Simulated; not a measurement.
All cells below were computed with PBEsol (plane-wave PAW, no spin polarisation, atoms fixed as given).

Problem. Rank them by pressure, from most stretched to most compressed.
A.
MoS2 (420 eV, 9×9×9 mesh on the cell that ran, as a rule the primitive one, fermi-dirac 0.0429 eV)
```
Mo S
1.0
     1.57465    0.90913    6.12919
    -1.57465    0.90913    6.12919
     0.00000   -1.81826    6.12919
Mo S
1 2
Direct
  0.00000 0.00000 0.00000
  0.25000 0.25000 0.25000
  0.41700 0.41700 0.41700
```
B.
CsLuSe2 (420 eV, 7×7×7 mesh on the cell that ran, as a rule the primitive one, fermi-dirac 0.0238 eV)
```
Se Lu Cs
1.0
     2.11033    3.65521    0.00000
    -2.11033    3.65521    0.00000
     0.00000   -2.43680    7.70306
Se Lu Cs
2 1 1
Direct
  0.23382 0.23382 0.70146
  0.76618 0.76618 0.29854
  0.50000 0.50000 0.50000
  0.00000 0.00000 0.00000
```
C.
ZnS (420 eV, 8×8×4 mesh on the cell that ran, as a rule the primitive one, fermi-dirac 0.1 eV)
```
Zn S
1.0
     3.84017    0.00000    0.00000
    -1.92008    3.32568    0.00000
     0.00000    0.00000    6.28382
Zn S
2 2
Direct
  0.33330 0.66670 0.00000
  0.66660 0.33330 0.50000
  0.33330 0.66670 0.37500
  0.66660 0.33330 0.87500
```

Solution. C (-3.0 GPa), B (-0.3 GPa), A (2.0 GPa).

Origins: MoS2, a database entry at a rescaled volume; CsLuSe2, a known structure type with other elements, at an estimated volume; ZnS, a database entry at a rescaled volume.

Cost: 3 timed runs behind this (inputs of 3 to 4 atoms) took 18 to 47 s of wall time each, on one thread (processor not recorded). The program was a development build.
